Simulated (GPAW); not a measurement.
Runs of GPAW 26.7.0 on MoSe2. Symmetry: P6_3/mmc, No. 194, hexagonal system. Conventional cell: a = 3.288 Å, b = 3.288 Å, c = 12.900 Å, α = 90.00°, β = 90.00°, γ = 120.00°. Mo (site symmetry -6m2) is surrounded by 6 Se at 2.49 Å. Around Se (site symmetry 3m) lie 3 Mo at 2.49 Å. 

```tsv
task	level	potentials or basis	spin	cell	band path	band points	spin axis theta (degrees)	spin axis phi (degrees)	soc after scf	gap on the mesh (eV)	pressure (GPa)	largest force (eV/Å)
band structure	SOGGA	PAW data sets generated in the run's folder for this functional, pw	SOC, no magnetisation	as given	GMKGALHA,LM,KH	60	90	0	second variation	0.83	2.9	(b)
band structure	OLYP	PAW data sets generated in the run's folder for this functional, pw	SOC, no magnetisation	as given	GMKGALHA,LM,KH	100	54.7	45	second variation	0.89	(c)	0.62
band structure	RPBE	the program's PAW data sets (release 1.2.1) made for this functional, pw	SOC, no magnetisation	as given	GMKGALHA,LM,KH	80	90	45	second variation	0.86	10.6	1.21
relaxation of cell and atoms	PBEsol+D4	PAW data sets generated in the run's folder for this functional, pw	off	relaxed to -1 GPa	-	-	-	-	-	(a)	-1.0	0.04
relaxation of cell and atoms	PBEsol+D3(BJ)	PAW data sets generated in the run's folder for this functional, pw	off	relaxed	-	-	-	-	-	(d)	0.0	-
```

Alike in all rows: k mesh 6 × 6 × 2; cutoff (eV) 600; smearing fermi-dirac 0.05 eV.

Task: Fill in the values left out.

Result: (a) 0.84; (b) 0.79; (c) 7.1; (d) 0.56.

Caveats: spin-orbit coupling was added after a scalar SCF, so levels and gaps hold it while energy, forces, pressure and moments don't (some runs); this program's spin-orbit splittings come out too wide for heavy elements (some runs); the cell's inner coordinates are idealised or old, which leaves forces on the atoms (some runs); this functional lacks dispersion, which binds the layers, so the pressure and a relaxed spacing across them are unreliable (some runs); the real-space grid changes only in steps as the cell moves (some runs).

A k mesh can miss the band edges, and rows without SOC leave out spin-orbit coupling on Mo, Se.

Runs at the PBE level aren't shown here.

Wall-clock times with 6 atoms in the input: SOGGA band structure, 2 min; OLYP band structure, 2.6 min; RPBE band structure, 3.7 min; PBEsol+D3(BJ) cell relaxation, 5 min; PBEsol+D4 cell relaxation, 9 min. They ran on one thread of Intel Xeon 6975P-C (Granite Rapids) or Intel Xeon Platinum 8488C (Sapphire Rapids). The times give a sense of scale, and aren't a controlled comparison. The hosts were shared with other jobs.
